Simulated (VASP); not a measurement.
# AgI (P1) in VASP: convergence with ENAUG

Aim: find how far ENAUG must go before the results for AgI settle, at PBEsol. This setting moves, with any that are tied to it; all else stays.

All numbers are computed with VASP 6.6.1; they aren't measurements. Logs are shortened: lines on timing, memory, paths and dates and some standing lists are left out, and cuts for length are marked.

### Step 1. The cell of the first run

The typed cell holds 2 atoms: a = 4.577 Å, b = 4.577 Å, c = 4.577 Å, α = 60.00°, β = 60.00°, γ = 60.00°.

The cell isn't the ideal one: atoms moved at random, drawn with an rms of 0.02 Å.

### Step 2. With ENAUG 300

The input, INCAR:

```
ALGO     = Normal         # electronic algorithm
EDIFF    = 1E-7           # SCF threshold, eV
ENAUG    = 300          
ENCUT    = 520            # plane-wave cutoff, eV
GGA      = PS             # functional
ISIF     = 2              # what is computed and relaxed
ISMEAR   = 0              # smearing method
LASPH    = True           # aspherical terms in the spheres
LCHARG   = False          # write CHGCAR
LREAL    = False          # projectors in reciprocal space
LWAVE    = False          # write WAVECAR
NELM     = 100            # most SCF steps
PREC     = Medium         # precision mode
SIGMA    = 0.02           # smearing width, eV
```

The input, KPOINTS:

```
k-points
0
Gamma
  5 5 5
```

The input, POSCAR:

```
AgI
1.0
    0.0000000000      3.2365000000      3.2365000000
    3.2365000000      0.0000000000      3.2365000000
    3.2365000000      3.2365000000      0.0000000000
I Ag
1 1
Direct
    0.7504400000      0.7502170000      0.7501070000
    0.0001360000     -0.0046270000      0.0012770000
```

Potentials or basis: VASP PAW PBE potentials, release 64 (I, Ag).

On the command line:

```bash
$ cat potpaw_PBE.64/I/POTCAR potpaw_PBE.64/Ag/POTCAR > POTCAR
$ mpirun -np 1 vasp_std > vasp.out
```

Wall time 34 s (1 thread of Intel Xeon Platinum 8259CL at 2.50GHz (Skylake/Cascade Lake), shared host); peak memory 0.16 GiB.

What came out:

```
Free energy            : -5.4492 eV
Pressure               : -0.3 GPa
Largest force          : 0.047 eV/Å
Band gap on the k mesh : 1.19 eV, direct
```

### Step 3. With ENAUG 400

INCAR: that of step 2 with these lines changed.

```diff
@@ -2,3 +2,3 @@
 EDIFF    = 1E-7           # SCF threshold, eV
-ENAUG    = 300          
+ENAUG    = 400          
 ENCUT    = 520            # plane-wave cutoff, eV
```

KPOINTS is that of step 2.

POSCAR is that of step 2.

Potentials or basis: VASP PAW PBE potentials, release 64 (I, Ag).

On the command line:

```bash
$ cat potpaw_PBE.64/I/POTCAR potpaw_PBE.64/Ag/POTCAR > POTCAR
$ mpirun -np 1 vasp_std > vasp.out
```

Wall time 35 s (1 thread of Intel Xeon Platinum 8259CL at 2.50GHz (Skylake/Cascade Lake), shared host); peak memory 0.17 GiB.

Results:

```
Free energy            : -5.4488 eV
Pressure               : -0.3 GPa
Largest force          : 0.047 eV/Å
Band gap on the k mesh : 1.19 eV, direct
```

### Step 4. With ENAUG 500

INCAR: that of step 3 with these lines changed.

```diff
@@ -2,3 +2,3 @@
 EDIFF    = 1E-7           # SCF threshold, eV
-ENAUG    = 400          
+ENAUG    = 500          
 ENCUT    = 520            # plane-wave cutoff, eV
```

KPOINTS is that of step 3.

POSCAR is that of step 3.

On the command line:

```bash
$ cat potpaw_PBE.64/I/POTCAR potpaw_PBE.64/Ag/POTCAR > POTCAR
$ mpirun -np 1 vasp_std > vasp.out
```

It took 38 s on 1 thread of Intel Xeon Platinum 8259CL at 2.50GHz (Skylake/Cascade Lake), shared host; peak memory 0.17 GiB.

What came out:

- Free energy: -5.4484 eV
- Pressure: -0.3 GPa
- Largest force: 0.045 eV/Å
- Band gap on the k mesh: 1.19 eV, direct

### Step 5. With ENAUG 700

INCAR: that of step 4 with these lines changed.

```diff
@@ -2,3 +2,3 @@
 EDIFF    = 1E-7           # SCF threshold, eV
-ENAUG    = 500          
+ENAUG    = 700          
 ENCUT    = 520            # plane-wave cutoff, eV
```

KPOINTS is that of step 4.

POSCAR is that of step 4.

On the command line:

```bash
$ cat potpaw_PBE.64/I/POTCAR potpaw_PBE.64/Ag/POTCAR > POTCAR
$ mpirun -np 1 vasp_std > vasp.out
```

It took 32 s on 1 thread of Intel Xeon Platinum 8259CL at 2.50GHz (Skylake/Cascade Lake), shared host; peak memory 0.17 GiB.

What came out:

| Item | Value |
| --- | --- |
| Free energy | -5.4484 eV |
| Pressure | -0.3 GPa |
| Largest force | 0.046 eV/Å |
| Band gap on the k mesh | 1.19 eV, direct |

### Step 6. With ENAUG 900

INCAR: that of step 5 with these lines changed.

```diff
@@ -2,3 +2,3 @@
 EDIFF    = 1E-7           # SCF threshold, eV
-ENAUG    = 700          
+ENAUG    = 900          
 ENCUT    = 520            # plane-wave cutoff, eV
```

KPOINTS is that of step 5.

POSCAR is that of step 5.

Potentials or basis: VASP PAW PBE potentials, release 64 (I, Ag).

On the command line:

```bash
$ cat potpaw_PBE.64/I/POTCAR potpaw_PBE.64/Ag/POTCAR > POTCAR
$ mpirun -np 1 vasp_std > vasp.out
```

It took 38 s on 1 thread of Intel Xeon Platinum 8259CL at 2.50GHz (Skylake/Cascade Lake), shared host; peak memory 0.18 GiB.

What came out:

| Quantity | Value |
| --- | --- |
| Free energy | -5.4484 eV |
| Pressure | -0.3 GPa |
| Largest force | 0.047 eV/Å |
| Band gap on the k mesh | 1.19 eV, direct |

### Step 7. With ENAUG 1200

INCAR: that of step 6 with these lines changed.

```diff
@@ -2,3 +2,3 @@
 EDIFF    = 1E-7           # SCF threshold, eV
-ENAUG    = 900          
+ENAUG    = 1200         
 ENCUT    = 520            # plane-wave cutoff, eV
```

KPOINTS is that of step 6.

POSCAR is that of step 6.

On the command line:

```bash
$ cat potpaw_PBE.64/I/POTCAR potpaw_PBE.64/Ag/POTCAR > POTCAR
$ mpirun -np 1 vasp_std > vasp.out
```

It took 45 s on 1 thread of Intel Xeon Platinum 8259CL at 2.50GHz (Skylake/Cascade Lake), shared host; peak memory 0.19 GiB.

Results:

| Quantity | Value |
| --- | --- |
| Free energy | -5.4484 eV |
| Pressure | -0.3 GPa |
| Largest force | 0.047 eV/Å |
| Band gap on the k mesh | 1.19 eV, direct |

### Step 8. With ENAUG 1600

INCAR: that of step 7 with these lines changed.

```diff
@@ -2,3 +2,3 @@
 EDIFF    = 1E-7           # SCF threshold, eV
-ENAUG    = 1200         
+ENAUG    = 1600         
 ENCUT    = 520            # plane-wave cutoff, eV
```

KPOINTS is that of step 7.

POSCAR is that of step 7.

Potentials or basis: VASP PAW PBE potentials, release 64 (I, Ag).

On the command line:

```bash
$ cat potpaw_PBE.64/I/POTCAR potpaw_PBE.64/Ag/POTCAR > POTCAR
$ mpirun -np 1 vasp_std > vasp.out
```

OUTCAR:

```text
EDIFF = 1E-7
   ENCUT = 520
   GGA = PS
   ISIF = 2
   ISMEAR = 0
   LASPH = True
   LREAL = False
   NELM = 100
   PREC = Medium

 ion  position               nearest neighbor table
   1  0.750  0.750  0.750-   2 2.79   2 2.80   2 2.80   2 2.82
   2  0.000  0.995  0.001-   1 2.79   1 2.80   1 2.80   1 2.82

  LATTYP: Found a face centered cubic cell.
 ALAT       =     6.4730000000

  Lattice vectors:

 A1 = (   0.0000000000,   3.2365000000,   3.2365000000)
 A2 = (   3.2365000000,   0.0000000000,   3.2365000000)
 A3 = (   3.2365000000,   3.2365000000,   0.0000000000)

Analysis of symmetry for initial positions (statically):
=====================================================================
 Subroutine PRICEL returns:
 Original cell was already a primitive cell.

 Routine SETGRP: Setting up the symmetry group for a
 face centered cubic supercell.

 Subroutine GETGRP returns: Found  1 space group operations
 (whereof  1 operations were pure point group operations)
 out of a pool of 48 trial point group operations.

The static configuration has the point symmetry C_1 .

Analysis of symmetry for dynamics (positions and initial velocities):
=====================================================================
 Subroutine PRICEL returns:
 Original cell was already a primitive cell.

 Routine SETGRP: Setting up the symmetry group for a
 face centered cubic supercell.

 Subroutine GETGRP returns: Found  1 space group operations
 (whereof  1 operations were pure point group operations)
 out of a pool of 48 trial point group operations.

The dynamic configuration has the point symmetry C_1 .

 Subroutine INISYM returns: Found  1 space group operations
 (whereof  1 operations are pure point group operations),
 and found     1 'primitive' translations

----------------------------------------------------------------------------------------

                                     Primitive cell

  volume of cell :      67.8042

  direct lattice vectors                    reciprocal lattice vectors
     0.000000000  3.236500000  3.236500000    -0.154487873  0.154487873  0.154487873
     3.236500000  0.000000000  3.236500000     0.154487873 -0.154487873  0.154487873
     3.236500000  3.236500000  0.000000000     0.154487873  0.154487873 -0.154487873

  length of vectors
     4.577102195  4.577102195  4.577102195     0.267580845  0.267580845  0.267580845

  position of ions in fractional coordinates (direct lattice)
     0.750440000  0.750217000  0.750107000
     0.000136000  0.995373000  0.001277000

  ion indices of the primitive-cell ions
   primitive index   ion index
                 1           1
                 2           2

----------------------------------------------------------------------------------------

 KPOINTS: k-points

Automatic generation of k-mesh.
 Grid dimensions read from file:
 generate k-points for:    5    5    5

 Generating k-lattice:

  Cartesian coordinates                     Fractional coordinates (reciprocal lattice)
    -0.030897575  0.030897575  0.030897575     0.200000000  0.000000000  0.000000000
     0.030897575 -0.030897575  0.030897575     0.000000000  0.200000000  0.000000000
     0.030897575  0.030897575 -0.030897575     0.000000000  0.000000000  0.200000000

  Length of vectors
     0.053516169  0.053516169  0.053516169

  Shift w.r.t. Gamma in fractional coordinates (k-lattice)
     0.000000000  0.000000000  0.000000000

 Subroutine IBZKPT returns following result:
 ===========================================

 Found     63 irreducible k-points:

 Following reciprocal coordinates:
            Coordinates               Weight
  0.000000  0.000000  0.000000      1.000000
  0.200000  0.000000  0.000000      2.000000
  0.000000  0.200000  0.000000      2.000000
  0.000000  0.000000  0.200000      2.000000
  0.200000  0.200000  0.200000      2.000000
  0.400000  0.000000  0.000000      2.000000
[... 16 lines left out ...]
  0.200000  0.400000  0.400000      2.000000
  0.400000  0.000000  0.200000      2.000000
 [... further k-points ...]
   k-points           NKPTS =     63   k-points in BZ     NKDIM =     63   number of bands    NBANDS=     13
   number of dos      NEDOS =    301   number of ions     NIONS =      2
   total plane-waves  NPLWV =  21952
   dimension x,y,z NGX =    28 NGY =   28 NGZ =   28
   dimension x,y,z NGXF=    60 NGYF=   60 NGZF=   60
   ions per type =               1   1
   NGX,Y,Z   is equivalent  to a cutoff of  10.17, 10.17, 10.17 a.u.
   NGXF,Y,Z  is equivalent  to a cutoff of  21.79, 21.79, 21.79 a.u.
 SYSTEM =  unknown system
   PREC   = medium    normal or accurate (medium, high low for compatibility)
   ISTART =      0    job   : 0-new  1-cont  2-samecut
   ICHARG =      2    charge: 1-file 2-atom 10-const
   ISPIN  =      1    spin polarized calculation?
   LNONCOLLINEAR =      F non collinear calculations
   LSORBIT =      F    spin-orbit coupling
   LASPH  =      T    aspherical Exc in radial PAW
   ENCUT  =  520.0 eV  38.22 Ry    6.18 a.u.   8.51  8.51  8.51*2*pi/ulx,y,z
   NELM   =    100;   NELMIN=  2; NELMDL= -5     # of ELM steps
   EDIFF  = 0.1E-06   stopping-criterion for ELM
   LREAL  =      F    real-space projection
   EDIFFG = 0.1E-05   stopping-criterion for IOM
   NSW    =      0    number of steps for IOM
   IBRION =     -1    ionic relax: 0-MD 1-quasi-New 2-CG
   NFREE  =      0    steps in history (QN), initial steepest desc. (CG)
   ISIF   =      2    stress and relaxation
   ISYM   =      2    0-nonsym 1-usesym 2-fastsym
   POTIM  = 0.5000    time-step for ionic-motion
   TEBEG  =    0.0;   TEEND  =   0.0 temperature during run
   PSTRESS=    0.0 pullay stress
   NELECT =      18.0000    total number of electrons
   NUPDOWN=      -1.0000    fix difference up-down
   EMIN   =  10.00;   EMAX   =-10.00  energy-range for DOS
   EFERMI =   0.00;   METHOD = LEGACY
   ISMEAR =     0;   SIGMA  =   0.02  broadening in eV -4-tet -1-fermi 0-gaus
   EFERMI_NEDOS =   21; number of points for ismear=-14 and -15
   IALGO  =     38    algorithm
   IMIX   =      4    mixing-type and parameters
     AMIX     =   0.40;   BMIX     =  1.00
     AMIX_MAG =   1.60;   BMIX_MAG =  1.00
  volume/ion in A,a.u.               =      33.90       228.78
  Fermi-wavevector in a.u.,A,eV,Ry     =   1.052156  1.988286 15.062083  1.107032
  Thomas-Fermi vector in A             =   2.187227
   LORBIT       =      0    0 simple, 1 ext, 2 COOP (PROOUT), +10 PAW based schemes
   GGA     = PS    functional components
   LHFCALC =     F    Hartree Fock is set to
   AEXX    =    0.0000 exact exchange contribution
   IVDW    =     0    specifies the selected vdW correction
   LEPSILON=     F    determine dielectric tensor
   LRPA    =     F    only Hartree local field effects (RPA)
 non-spin polarized calculation
 Gauss-broadening in eV      SIGMA  =   0.02
  energy-cutoff  :      520.00
  volume of cell :       67.80
 maximum number of plane-waves:      1849
   NGX = 17   NGY = 17   NGZ = 17

 number of electron      18.0000000 magnetization

 Free energy of the ion-electron system (eV)
  ---------------------------------------------------
  ext. energy  EPLUGINS =         0.00000000
  ---------------------------------------------------
  free energy    TOTEN  =        -5.44843801 eV

  energy without entropy =       -5.44843801  energy(sigma->0) =       -5.44843801

 E-fermi :   3.2435     XC(G=0):  -8.6807

 val. band max:        3.1329147470   @ k =   0.0000   0.0000   0.0000
 cond. band min:       4.3223730876   @ k =   0.0000   0.0000   0.0000
 fundamental gap:      1.1894583406
 Fermi energy:         3.2435314225

 k-point     1 :       0.0000    0.0000    0.0000
  band No.  band energies     occupation
      1      -9.7815      2.00000
      2      -1.2025      2.00000
      3      -1.1827      2.00000
      4      -1.1526      2.00000
      5      -0.0096      2.00000
      6      -0.0093      2.00000
      7       3.1076      2.00000
      8       3.1235      2.00000
      9       3.1329      2.00000
     10       4.3224      0.00000
     11       8.7696      0.00000
     12       8.7721      0.00000
     13       8.7753      0.00000

 k-point     2 :       0.2000    0.0000    0.0000
  band No.  band energies     occupation
      1      -9.6812      2.00000
      2      -1.2318      2.00000
      3      -1.1327      2.00000
      4      -1.0975      2.00000
      5      -0.0162      2.00000
      6      -0.0138      2.00000
      7       1.7714      2.00000
      8       2.8563      2.00000
      9       2.8595      2.00000
     10       5.4212      0.00000
     11       8.5414      0.00000
[... 339 lines left out ...]
 k-point    24 :       0.4000    0.0000    0.2000
  band No.  band energies     occupation
      1      -9.4991      2.00000
      2      -1.3067      2.00000
      3      -0.9428      2.00000
      4      -0.9238      2.00000
      5      -0.0362      2.00000
      6       0.0415      2.00000
      7       0.7700      2.00000
      8       1.9590      2.00000
      9       2.0274      2.00000
     10       6.6609      0.00000
     11       7.9361      0.00000
     12       9.4836      0.00000
     13      10.2228      0.00000

 [... further k-points ...]
[... 5 lines left out ...]
  --------------------------------------------------------------------------------------
  -------------------------------------------------------------------------------------
  Total       -0.1464648     -0.1458009     -0.1471670      0.0653073      0.0462952     -0.0083277
  in kB       -3.4608839     -3.4451964     -3.4774753      1.5431750      1.0939300     -0.1967797
  external PRESSURE =      -3.4611852 kB  Pullay stress =       0.0000000 kB

 VOLUME and BASIS-vectors are now :
 -----------------------------------------------------------------------------
  energy-cutoff  :      520.00
  volume of cell :       67.80
      direct lattice vectors                 reciprocal lattice vectors
     0.000000000  3.236500000  3.236500000    -0.154487873  0.154487873  0.154487873
     3.236500000  0.000000000  3.236500000     0.154487873 -0.154487873  0.154487873
     3.236500000  3.236500000  0.000000000     0.154487873  0.154487873 -0.154487873

 POSITION                                       TOTAL-FORCE (eV/Angst)
 -----------------------------------------------------------------------------------
      4.85580      4.85652      4.85688        -0.026711      0.004337     -0.037762
      3.22566      0.00457      3.22196         0.026711     -0.004337      0.037762
 -----------------------------------------------------------------------------------
    total drift:                               -0.000078      0.000087     -0.000031

  FREE ENERGIE OF THE ION-ELECTRON SYSTEM (eV)
  ---------------------------------------------------
  free  energy   TOTEN  =        -5.4484380051 eV

  energy  without entropy=       -5.4484380051  energy(sigma->0) =       -5.44843801
```

Wall time 35 s (1 thread of Intel Xeon Platinum 8259CL at 2.50GHz (Skylake/Cascade Lake), shared host); peak memory 0.21 GiB.

Results:

| Item | Value |
| --- | --- |
| Free energy | -5.4484 eV |
| Pressure | -0.3 GPa |
| Largest force | 0.046 eV/Å |
| Band gap on the k mesh | 1.19 eV, direct |

### Step 9. Result

| ENAUG | energy less the tightest run, at zero smearing (meV/atom) | SCF cycles | CPU time (s) | peak memory (GiB) |
| --- | --- | --- | --- | --- |
| 300 | -0.38 | 12 | 32 | 0.16 |
| 400 | -0.18 | 12 | 34 | 0.17 |
| 500 | 0.03 | 12 | 37 | 0.17 |
| 700 | 0.00 | 12 | 31 | 0.17 |
| 900 | 0.00 | 12 | 37 | 0.18 |
| 1200 | -0.01 | 12 | 44 | 0.19 |
| 1600 | 0.00 | 12 | 34 | 0.21 |

Against the tightest run, the energy stays within 1 meV/atom from 300 on. The tightest run that finished is the yardstick and may itself not be fully converged.

Caveats: the PAW data sets were made with another functional, which shifts forces and pressure a little; spin-orbit coupling is left out, which moves the levels of the heavy elements.
